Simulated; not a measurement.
## Nb on a La site in LaAl

All numbers are calculated (PBE, no spin polarisation, no spin-orbit coupling; PAW set soft_2, 420 eV, k-mesh 3×3×3), not measured.

The relaxed host crystal (no gap at this level of theory):

```xyz
8
Lattice="4.7495 -3.8847 0.0000 4.7495 3.8847 0.0000 0.0000 0.0000 5.7570" Properties=species:S:1:pos:R:3 pbc="T T T"
Al    4.7495    1.5249    4.3177
Al    4.7495   -1.5249    1.4392
Al    0.0000    0.0000    2.8785
Al    0.0000    0.0000    0.0000
La    3.0551   -1.2741    4.3177
La    6.4438    1.2741    1.4392
La    6.4438   -1.2741    4.3177
La    3.0551    1.2741    1.4392
```

Supercell of 32 atoms, rows of the matrix [[-1,1,1],[1,-1,1],[1,1,-1]] times the cell vectors; Nb on a La site at (0.486, 0.158, 0.750) in fractions of the cell above. Atoms are relaxed at the host's cell, from a start shaken by 0.03 Å near the defect.

Distances from the Nb atom (Å), by shell of the perfect crystal:

```csv
shell,perfect crystal,"relaxed, charge 0"
2 Al,3.26 (3.24 to 3.27),3.09 (2.86 to 3.33)
2 Al,3.35,3.34
1 La,3.39,3.51
2 Al,3.43,3.30
```

```json
{"charge": "0", "gap of the cell on the mesh (eV)": "0.00"}
```

Formation energy of the neutral defect: 2.17 eV, taking atoms from and to the elements' standard states (no corrections for gases), so it belongs to those chemical potentials alone.

Caveats: small supercell, so energies and levels can be off by tenths of an eV; one random start near the defect, so other minima are possible.

Wall-clock times, where recorded: PBE single point (32 atoms), 11 s; PBE cell relaxation (8 atoms), 19 s; PBE relaxation (32 atoms), 3 min. They ran on 8 threads of Intel Xeon Platinum 8259CL (Skylake/Cascade Lake). Launch command: `dft run input.yaml --threads 8 --pin off --max-ram 14336MiB --backend cpu --events-out ev --progress --plain --runs-dir out`. This isn't a like-for-like benchmark. The machines were shared, so the times are rough. The program was a development build.
